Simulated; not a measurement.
# LiPd (P-6m2): notebook

Runs on LiPd. Level: PBE. Tasks: single point.

All numbers are computed with an electronic-structure code; they aren't measurements. Logs are shortened: lines on timing, memory, paths and dates and some standing lists are left out, and cuts for length are marked.

## Step 1: Starting point

Symmetry: P-6m2, No. 187, hexagonal system. Conventional cell: a = 2.767 Å, b = 2.767 Å, c = 4.131 Å, α = 90.00°, β = 90.00°, γ = 120.00°. Pd (site symmetry -6m2) is surrounded by 6 Li at 2.61 Å and 6 Pd at 2.77 Å. Li (site symmetry -6m2) has 6 Pd at 2.61 Å and 6 Li at 2.77 Å as nearest neighbours.

## Step 2: Single point, PBE, 12.88 Å³/atom (volume scaled by 0.94)

File input.yaml:

```yaml
crystal:
  lattice:
    - [2.7108086386, 0.0, 0.0]
    - [-1.3554043193, 2.3476291459, 0.0]
    - [0.0, 0.0, 4.0462783807]
  atoms:
    - { symbol: Pd, position: [0.3333333333, 0.6666666667, 0.5] }
    - { symbol: Li, position: [0.0, 0.0, 0.0] }
kpoints:
  mp_grid: { grid: [11, 11, 7] }
scf:
  occupations: { method: fermi_dirac, width: 0.05 }
hamiltonian:
  xc: pbe
  pseudopotentials: { kind: all_electron, lapw: { basis_error: 0.0005 } }
output:
  forces: true
  stress: true
  eigenvalues: true
```

Potentials or basis: all-electron LAPW, scalar-relativistic.

On the command line:

```bash
$ dft run input.yaml --threads 1 --pin off --max-ram 2560MiB --backend cpu --events-out ev --progress --plain --runs-dir out
```

The program printed:

```text
Warning: RAYON_NUM_THREADS=1 ignored (pool sized by the plan → 1); use --threads N
LAPW: plane waves up to 8.811 Å⁻¹, error target 5.0e-4 eV per atom; small_component_spin mean_spin; Li in spheres of 1.202 Å, 3 of its electrons in bands, Dirac shells []; Pd in spheres of 1.355 Å, 28 of its electrons in bands, Dirac shells [] (how accurate: hamiltonian.pseudopotentials.lapw.basis_error, Limitations)
Engine: dft, aarch64-unknown-linux-gnu
Pseudopotentials: kind: all_electron
Pseudopotential: Pd, LAPW, valence charge 28, lapw/all_electron/scalar/gaussian/Pd, Koelling and Harmon's equation, gaussian nucleus
Pseudopotential: Li, LAPW, valence charge 3, lapw/all_electron/scalar/gaussian/Li, Koelling and Harmon's equation, gaussian nucleus
Functional definition: PBE
  parameter kappa = 0.804
  parameter beta = 0.06672455060314922
  exchange = pbe_x(kappa = kappa, mu = beta*pi^2/3)
  correlation = pbe_c(beta = beta)
Crystal: 2 atoms, lattice volume = 25.750 Å³
Basis set: ecut = 295.81100761166635 eV, 299 PW (Γ), exchange–correlation at level 2
Bands: 20, of which v1, the nominal top of the filled ones, is band 16 counted from 1 (15 counted from 0)
Symmetry: 12 space group operations
Space group: P-6m2 (ITA 187), of the structure as read, at distance tolerance 3.0e-5 Å
k-points: 64 of 847 (time reversal used)
Non-local potential: Pd, projectors of the file, none
Non-local potential: Li, projectors of the file, none
Initial density: superposition of atomic densities (chi_scale 0.1, normalization cell, long waves kept (reshape's long-wave potential 0.00 eV rms))
Initial wavefunctions: plane waves of lowest kinetic energy (no species holds an atomic orbital)
Functional: x = pbe(κ = 0.804, μ = 0.2195149727645171), c = pbe(β = 0.06672455060314922)
iter 1 solved again at ethr=1.64e-2 eV; its pass at ethr=1.00e-1 eV (dr2=5.07e0 eV) is discarded
SCF iter   1: F=—  HF=-137514.805722 eV  |F-HF|=—  |Δ(HF+E_count)|=         —  Δρ=9.32e-2  dr2=5.07e0  ethr=1.64e-2  ⟨swp⟩=2.0  Hψ=8143  notcnv=0
preconditioner: auto → none  [insulator: Δε(μ)=0.126 eV  Ē_g=9.505 eV  σ=0.050 eV  W_gap=0.54  n_scr=8 (ndim 8)  ℏωp=24.3 eV  f_vac=0.000  D(μ)=0.38/eV (n_scr^D=2)  ε∞_Penn≈7.5]
SCF iter   2: F=—  HF=-137517.599090 eV  |F-HF|=—  |Δ(HF+E_count)|=    2.79e0  Δρ=8.56e-2  dr2=5.22e0  ethr=1.64e-2  ⟨swp⟩=3.2  Hψ=3763  notcnv=0
SCF iter   3: F=—  HF=-137512.447406 eV  |F-HF|=—  |Δ(HF+E_count)|=    5.15e0  Δρ=2.56e-2  dr2=5.81e-1  ethr=1.64e-2  ⟨swp⟩=3.0  Hψ=3582  notcnv=0
iter 4 solved again at ethr=2.75e-5 eV; its pass at ethr=1.87e-3 eV (dr2=8.54e-3 eV) is discarded
SCF iter   4: F=—  HF=-137512.189330 eV  |F-HF|=—  |Δ(HF+E_count)|=         —  Δρ=5.58e-3  dr2=8.55e-3  ethr=2.75e-5  ⟨swp⟩=2.0  Hψ=6525  notcnv=0
the basis was enlarged: its passes take 611.1 KiB over the memory plan, 1 of 1 planned eigensolver slots
SCF iter   5: F=—  HF=-137512.186506 eV  |F-HF|=—  |Δ(HF+E_count)|=   2.82e-3  Δρ=2.26e-3  dr2=4.44e-3  ethr=2.75e-5  ⟨swp⟩=3.0  Hψ=3995  notcnv=0
SCF iter   6: F=—  HF=-137512.185637 eV  |F-HF|=—  |Δ(HF+E_count)|=   8.69e-4  Δρ=1.63e-3  dr2=1.84e-3  ethr=1.43e-5  ⟨swp⟩=2.0  Hψ=3499  notcnv=0
SCF iter   7: F=—  HF=-137512.185037 eV  |F-HF|=—  |Δ(HF+E_count)|=   6.00e-4  Δρ=7.66e-4  dr2=4.47e-4  ethr=5.94e-6  ⟨swp⟩=2.0  Hψ=3499  notcnv=0
SCF iter   8: F=—  HF=-137512.184882 eV  |F-HF|=—  |Δ(HF+E_count)|=   1.55e-4  Δρ=1.69e-4  dr2=2.27e-5  ethr=1.44e-6  ⟨swp⟩=2.0  Hψ=3499  notcnv=0
SCF iter   9: F=—  HF=-137512.184875 eV  |F-HF|=—  |Δ(HF+E_count)|=   7.55e-6  Δρ=2.34e-5  dr2=4.36e-7  ethr=7.32e-8  ⟨swp⟩=2.0  Hψ=3499  notcnv=0
SCF iter  10: F=-137512.184874 eV  HF=-137512.184874 eV  |F-HF|=5.82e-11  |Δ(HF+E_count)|=   1.57e-7  Δρ=5.33e-7  dr2=5.00e-11  ethr=1.41e-9  ⟨swp⟩=2.0  Hψ=3499  notcnv=0
SCF 1 converged in 10 iterations: F = -137512.184874 eV  dr2 = 5.00e-11
SCF converged after 10 iterations
Free energy (F): -137512.184874 eV
Harris-Foulkes:  -137512.184874 eV  (|F-HF|=5.82e-11)
Internal energy: -137512.178656 eV  (E = F + TS)
E sigma→0 (E₀):  -137512.181765 eV
Entropy (-TS):   -0.006218 eV (-3.109 meV/atom)
Fermi energy:    13.768548 eV
--- Per-component energies (eV) ---
  E_band       = -3406.009165
  E_kinetic    = 143504.735183
  E_xc         = -3975.463612
  E_electrostatic = -277041.450227  (all electrons and nuclei)
  E_smearing   = -0.006218  (= −TS)
  E_closure    = 0.000000  (closes the sum)
  E_atoms      = -137505.746714  (free atoms, spherical and without spin; not in F)
  Σ components = -137512.184874   (vs F -137512.184874, Δ=0.00e0)
  Basis errors (estimates in eV, not in F): energy 7.8e-5 per atom: plane waves 5.8e-5 (3.0e-5 summed), levels above the bands 3.6e-108, relativity 1.8e-8, radial functions 2.1e-5, core shells 8.8e-8; eigenvalues (radial functions only) 8.1e-7; not estimated: angular momenta, meshes, grids; target (lapw.basis_error) 5.0e-4; muffin-tin radii Li 1.202 Å, Pd 1.355 Å
--- Forces (eV/Å), atoms counted from 1 ---
  atom   1  Pd    -0.00000000     0.00000000     0.00000000
  atom   2  Li     0.00000000    -0.00000000    -0.00000000
  max |Σ_I F_I| component: 9.25e-18 eV/Å
--- Stress (GPa, compression-positive) ---
       10.581281       0.000000      -0.000000
        0.000000      10.581281       0.000000
       -0.000000       0.000000       6.864292
  P = ⅓ Tr σ = 9.3423 GPa (93.423 kbar)
--- Band table (eV; the first three rows and the last of 64) ---
  k-point 0: bands = ["-310.6538", "-310.6352", "-310.6352", "-310.6344", "-310.6344", "-70.4100", "-36.1230", "-35.9597", "-35.9597", "-31.7293", "7.6210", "9.6537", "11.0619", "11.0619", "12.7202", "12.7202", "15.0531", "22.0097", "30.8830", "30.8830"]
  k-point 1: bands = ["-310.6538", "-310.6352", "-310.6352", "-310.6344", "-310.6344", "-70.4099", "-36.1242", "-35.9597", "-35.9597", "-31.7278", "7.6929", "9.7559", "11.0649", "11.0649", "12.7090", "12.7090", "14.4619", "22.8365", "30.8923", "30.8923"]
  k-point 2: bands = ["-310.6538", "-310.6352", "-310.6352", "-310.6344", "-310.6344", "-70.4099", "-36.1270", "-35.9597", "-35.9597", "-31.7246", "7.8488", "10.1088", "11.0716", "11.0716", "12.6841", "12.6841", "13.2235", "24.7588", "30.8522", "30.8522"]
  k-point 63: bands = ["-310.6538", "-310.6352", "-310.6352", "-310.6344", "-310.6344", "-70.3599", "-36.2529", "-36.1815", "-36.0689", "-31.6751", "10.1284", "10.3753", "10.8407", "11.3220", "12.0458", "16.7386", "19.2047", "20.0389", "21.3364", "23.0883"]
```

Run time: 23 s. Hardware: 1 thread of Arm Neoverse V2, shared host; peak memory 0.37 GiB.

What came out:

- Free energy: -137512.1849 eV
- Pressure: 9.3 GPa
- Band gap on the k mesh: none (metal or under the smearing width)

## Step 3: Single point, PBE, 13.15 Å³/atom (volume scaled by 0.96)

Edit input.yaml of step 2 so:

```diff
@@ -2,5 +2,5 @@
   lattice:
-    - [2.7108086386, 0.0, 0.0]
-    - [-1.3554043193, 2.3476291459, 0.0]
-    - [0.0, 0.0, 4.0462783807]
+    - [2.7298994693, 0.0, 0.0]
+    - [-1.3649497347, 2.3641622902, 0.0]
+    - [0.0, 0.0, 4.0747742377]
   atoms:
```

Potentials or basis: all-electron LAPW, scalar-relativistic.

On the command line:

```bash
$ dft run input.yaml --threads 1 --pin off --max-ram 2560MiB --backend cpu --events-out ev --progress --plain --runs-dir out
```

Wall time 23 s (1 thread of Arm Neoverse V2, shared host); peak memory 0.37 GiB.

It converged, with:

```
Free energy            : -137512.2124 eV
Pressure               : 6.8 GPa
Band gap on the k mesh : none (metal or under the smearing width)
```

## Step 4: Single point, PBE, 13.42 Å³/atom (volume scaled by 0.98)

Edit input.yaml of step 3 so:

```diff
@@ -2,5 +2,5 @@
   lattice:
-    - [2.7298994693, 0.0, 0.0]
-    - [-1.3649497347, 2.3641622902, 0.0]
-    - [0.0, 0.0, 4.0747742377]
+    - [2.7487269572, 0.0, 0.0]
+    - [-1.3743634786, 2.380467373, 0.0]
+    - [0.0, 0.0, 4.102877017]
   atoms:
```

On the command line:

```bash
$ dft run input.yaml --threads 1 --pin off --max-ram 2560MiB --backend cpu --events-out ev --progress --plain --runs-dir out
```

It took 23 s on 1 thread of Arm Neoverse V2, shared host; peak memory 0.37 GiB.

The run converged. Its results:

- Free energy: -137512.2318 eV
- Pressure: 4.6 GPa
- Band gap on the k mesh: none (metal or under the smearing width)

## Step 5: Single point, PBE, 13.70 Å³/atom

Edit input.yaml of step 4 so:

```diff
@@ -2,5 +2,5 @@
   lattice:
-    - [2.7487269572, 0.0, 0.0]
-    - [-1.3743634786, 2.380467373, 0.0]
-    - [0.0, 0.0, 4.102877017]
+    - [2.7673, 0.0, 0.0]
+    - [-1.38365, 2.3965520999, 0.0]
+    - [0.0, 0.0, 4.1306]
   atoms:
```

On the command line:

```bash
$ dft run input.yaml --threads 1 --pin off --max-ram 2560MiB --backend cpu --events-out ev --progress --plain --runs-dir out
```

Run time: 23 s. Hardware: 1 thread of Arm Neoverse V2, shared host; peak memory 0.37 GiB.

It converged, with:

| Quantity | Value |
| --- | --- |
| Free energy | -137512.2440 eV |
| Pressure | 2.6 GPa |
| Band gap on the k mesh | none (metal or under the smearing width) |

## Step 6: Single point, PBE, 13.97 Å³/atom (volume scaled by 1.02)

Edit input.yaml of step 5 so:

```diff
@@ -2,5 +2,5 @@
   lattice:
-    - [2.7673, 0.0, 0.0]
-    - [-1.38365, 2.3965520999, 0.0]
-    - [0.0, 0.0, 4.1306]
+    - [2.7856270242, 0.0, 0.0]
+    - [-1.3928135121, 2.4124237684, 0.0]
+    - [0.0, 0.0, 4.1579557641]
   atoms:
```

Potentials or basis: all-electron LAPW, scalar-relativistic.

On the command line:

```bash
$ dft run input.yaml --threads 1 --pin off --max-ram 2560MiB --backend cpu --events-out ev --progress --plain --runs-dir out
```

Run time: 23 s. Hardware: 1 thread of Arm Neoverse V2, shared host; peak memory 0.37 GiB.

The run converged. Its results:

```
Free energy            : -137512.2496 eV
Pressure               : 0.8 GPa
Band gap on the k mesh : none (metal or under the smearing width)
```

## Step 7: Single point, PBE, 14.24 Å³/atom (volume scaled by 1.04)

Edit input.yaml of step 6 so:

```diff
@@ -2,5 +2,5 @@
   lattice:
-    - [2.7856270242, 0.0, 0.0]
-    - [-1.3928135121, 2.4124237684, 0.0]
-    - [0.0, 0.0, 4.1579557641]
+    - [2.8037160182, 0.0, 0.0]
+    - [-1.4018580091, 2.4280892968, 0.0]
+    - [0.0, 0.0, 4.1849562334]
   atoms:
```

On the command line:

```bash
$ dft run input.yaml --threads 1 --pin off --max-ram 2560MiB --backend cpu --events-out ev --progress --plain --runs-dir out
```

Run time: 23 s. Hardware: 1 thread of Arm Neoverse V2, shared host; peak memory 0.37 GiB.

It converged, with:

| Item | Value |
| --- | --- |
| Free energy | -137512.2496 eV |
| Pressure | -0.8 GPa |
| Band gap on the k mesh | none (metal or under the smearing width) |

## Step 8: Single point, PBE, 14.52 Å³/atom (volume scaled by 1.06)

Edit input.yaml of step 7 so:

```diff
@@ -2,5 +2,5 @@
   lattice:
-    - [2.8037160182, 0.0, 0.0]
-    - [-1.4018580091, 2.4280892968, 0.0]
-    - [0.0, 0.0, 4.1849562334]
+    - [2.8215745635, 0.0, 0.0]
+    - [-1.4107872817, 2.4435552507, 0.0]
+    - [0.0, 0.0, 4.2116127243]
   atoms:
```

On the command line:

```bash
$ dft run input.yaml --threads 1 --pin off --max-ram 2560MiB --backend cpu --events-out ev --progress --plain --runs-dir out
```

Run time: 23 s. Hardware: 1 thread of Arm Neoverse V2, shared host; peak memory 0.37 GiB.

Results (log left out):

- Free energy: -137512.2443 eV
- Pressure: -2.2 GPa
- Band gap on the k mesh: none (metal or under the smearing width)

## Step 9: For comparison

An earlier run on the cell as given: functional PBE; potentials or basis all-electron LAPW, scalar-relativistic; cutoff 263 eV (chosen from the basis error); basis error allowed 0.001 eV/atom; k mesh 11 × 11 × 7; occupations fermi-dirac, width 0.05 eV; no spin polarisation.

* Pressure: 2.6 GPa
* Band gap on the k mesh: none (metal or under the smearing width)
